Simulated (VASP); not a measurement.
# Nb3Si: electric field gradients with PBE

Nb3Si:

```xyz
4
Lattice="4.2200 0.0000 0.0000 0.0000 4.2200 0.0000 0.0000 0.0000 4.2200" Properties=species:S:1:pos:R:3 pbc="T T T"
Nb    0.0000    2.1100    2.1100
Nb    2.1100    0.0000    2.1100
Nb    2.1100    2.1100    0.0000
Si    0.0000    0.0000    0.0000
```

```json
{
 "Program": "VASP 6.6.1",
 "Task": "electric field gradients",
 "Functional": "PBE",
 "Potentials or basis": "VASP PAW PBE potentials, release 64 (Nb_sv, Si)",
 "Cutoff": "520 eV",
 "k mesh": "8 × 8 × 8",
 "Occupations": "fermi-dirac, width 0.05 eV",
 "Spin": "no spin polarisation",
 "Dipole correction": "no",
 "Further INCAR settings": "ALGO = Normal; EDIFF = 1e-08; NBANDS = 30"
}
```

```json
{"Pressure": "-15.7 GPa", "Band gap on the k mesh": "none (metal or under the smearing width)"}
```

Levels at points of the mesh, in eV from the Fermi level:
```tsv
k point	band 20	band 21	band 22	band 23	band 24	band 25
(0.00, 0.00, 0.00)	-0.34	-0.34	-0.34	1.44	1.44	1.44
(0.50, 0.00, 0.00)	0.01	0.01	0.28	0.30	1.28	1.56
(0.50, 0.50, 0.00)	-1.01	0.10	0.10	0.97	1.31	1.31
(0.50, 0.50, 0.50)	-0.03	-0.03	-0.03	1.30	1.30	1.30
```

Electric field gradients, principal values (V/Å²):
```
atom     Vxx     Vyy      Vzz
1 Nb  36.563  36.563  -73.127
2 Nb  36.563  36.563  -73.127
3 Nb  36.563  36.563  -73.127
4 Si   0.000   0.000    0.000
```

Wall time 69 s on 1 thread of Intel(R) Xeon(R) Platinum 8488C (Sapphire Rapids), on a shared host, peak memory 0.2 GiB.

Caveat: so large a pressure means that the cell lies far from this level's equilibrium, or that cutoff or potentials fall short.
